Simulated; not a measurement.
**ZrTiO4: Field gradients at the nuclei**

The cell is a computed structure from the Materials Project (it need not be an observed phase), atoms as given.

```xyz
24
Lattice="4.8530 0.0000 0.0000 -0.0093 5.6644 0.0000 -0.3075 -0.0599 10.1859" Properties=species:S:1:pos:R:3 pbc="T T T"
Zr   -0.2553    3.9105    8.8987
Zr    4.7752    1.6922    1.2015
Zr    4.7228    3.9103    3.8373
Zr    2.2662    1.0392    3.8994
Ti    4.6538    1.7097    6.4212
Ti    2.1573    0.9591    8.8577
Ti    2.3870    4.6546    1.2599
Ti    2.2415    4.5484    6.3874
O     1.1200    3.4863    0.4511
O     1.0369    3.4016    5.5599
O     0.9299    2.2450    2.9424
O     0.8814    2.0926    8.0402
O     1.2419    4.9894    7.9837
O     1.2130    5.0780    2.7942
O     1.0188    0.5496    5.5474
O     1.3770    0.6038    0.2405
O     3.2490    4.9855    4.8002
O     3.2297    5.0658    9.9010
O     3.3897    0.6125    7.2783
O     3.4495    0.5219    2.2312
O     3.5504    3.4327    2.0993
O     3.7171    2.1680    4.7872
O     3.3953    2.1641    9.6599
O     3.5404    3.4342    7.1515
```

Atoms are numbered from 1 in the order listed; like atoms form one site, named after its first atom.

Method: Kohn–Sham DFT, r2SCAN, plane waves and PAW, scalar-relativistic, 500 eV cutoff, Γ-centred 4×4×2 k-points, Fermi–Dirac smearing 0.02 eV.

V_zz is the principal component of the electric field gradient with the largest magnitude, η = (V_xx − V_yy)/V_zz and C_Q = eQV_zz/h.

⁹¹Zr: I = 5/2, Q = -176.0 mb; ⁴⁷Ti: I = 5/2, Q = 302.0 mb; 17O: I = 5/2, Q = -25.58 mb. Q values from Pyykkö, Mol. Phys. 116, 1328 (2018).

Problem. Give the quadrupolar parameters of the distinct sites.

Solution. 

```
site  atoms (order as listed)                                               first shell  V_xx, V_yy, V_zz (10²¹ V/m²)     η  C_Q (MHz)
 Zr1                        1                                        6 O at 2.05–2.31 Å            -3.38, -6.51, 9.89  0.32      -42.1
 Zr2                        2                                        6 O at 2.05–2.31 Å            -1.13, -7.79, 8.92  0.75      -37.9
 Zr3                        3                                        6 O at 2.06–2.22 Å             2.63, 7.07, -9.71  0.46       41.3
 Zr4                        4                                        6 O at 2.04–2.23 Å             1.85, 5.96, -7.80  0.53       33.2
 Ti5                        5                                        6 O at 1.88–2.27 Å            -1.23, -2.90, 4.12  0.40       30.1
 Ti6                        6                                        6 O at 1.89–2.16 Å             0.45, 2.35, -2.80  0.68      -20.5
 Ti7                        7                                        6 O at 1.88–2.16 Å            0.097, 2.08, -2.17  0.91      -15.9
 Ti8                        8                                        6 O at 1.86–2.25 Å            -0.57, -3.90, 4.48  0.74       32.7
  O9                        9                       1 Ti at 1.90 Å, 2 Zr at 2.10–2.28 Å           -0.093, -2.53, 2.62  0.93      -1.62
 O10                       10  2 Ti at 1.86–2.27 Å, 1 Zr at 2.14 Å; also 1 Zr at 3.14 Å             0.21, 1.93, -2.14  0.81       1.32
 O11                       11                  3 Zr at 2.04–2.17 Å; also 1 Ti at 3.28 Å             0.86, 1.60, -2.45  0.30       1.52
 O12                       12  2 Ti at 1.89–1.98 Å, 1 Zr at 2.31 Å; also 1 Ti at 3.26 Å             0.68, 2.46, -3.15  0.57       1.95
 O13                       13  2 Ti at 1.93–2.06 Å, 1 Zr at 2.06 Å; also 1 Ti at 3.20 Å             0.96, 1.77, -2.73  0.30       1.69
 O14                       14  1 Ti at 1.98 Å, 2 Zr at 2.06–2.23 Å; also 1 Zr at 3.07 Å            -0.36, -1.86, 2.22  0.67      -1.37
 O15                       15  2 Ti at 1.90–2.24 Å, 1 Zr at 2.12 Å; also 1 Zr at 3.09 Å            -0.63, -1.93, 2.56  0.51      -1.58
 O16                       16  2 Ti at 1.95–2.16 Å, 1 Zr at 2.06 Å; also 1 Zr at 3.06 Å             0.41, 1.44, -1.85  0.56       1.14
 O17                       17                       1 Ti at 1.93 Å, 2 Zr at 2.06–2.18 Å             0.37, 2.00, -2.37  0.69       1.47
 O18                       18  2 Ti at 1.98–2.16 Å, 1 Zr at 2.05 Å; also 1 Zr at 2.95 Å             0.56, 1.48, -2.04  0.45       1.26
 O19                       19                  3 Ti at 1.88–2.25 Å; also 1 Zr at 3.12 Å            -0.34, -1.93, 2.27  0.70      -1.40
 O20                       20  2 Zr at 2.05–2.11 Å, 1 Ti at 2.10 Å; also 1 Zr at 3.07 Å             0.15, 1.42, -1.57  0.81      0.968
 O21                       21  1 Ti at 1.88 Å, 2 Zr at 2.15–2.31 Å; also 1 Zr at 3.26 Å             0.58, 1.71, -2.28  0.49       1.41
 O22                       22                       1 Ti at 1.94 Å, 2 Zr at 2.04–2.22 Å             0.76, 2.41, -3.17  0.52       1.96
 O23                       23                       1 Ti at 1.90 Å, 2 Zr at 2.10–2.25 Å            0.006, 2.62, -2.63  1.00       1.63
 O24                       24  2 Ti at 1.87–2.18 Å, 1 Zr at 2.10 Å; also 1 Ti at 3.31 Å            -0.44, -2.70, 3.14  0.72      -1.94
```

At O11, O13, O16, O18 and O22 V_zz stands upright on the plane through its three neighbours (within 12°) in each case. At O19 V_zz points along its shortest bond, to Ti (within 8°).

At this cell the r2SCAN pressure is -7 GPa, so with r2SCAN the cell would shrink if it were relaxed. The entry's cell may itself be off. Without spin–orbit coupling (the program notes it for Zr) the gradients can shift by some per cent, and by up to a factor of two, as the program warns. Where η is near 1 the sign of V_zz means little.

The run took 3.8 min of wall time (3.9 min of CPU time) and 1.2 GiB at its peak, on 1 thread of Arm Neoverse V1 (aarch64; 8 cores open to the job, memory cap 2.5 GiB, no GPU), a shared host with a load of 0.5 a core.
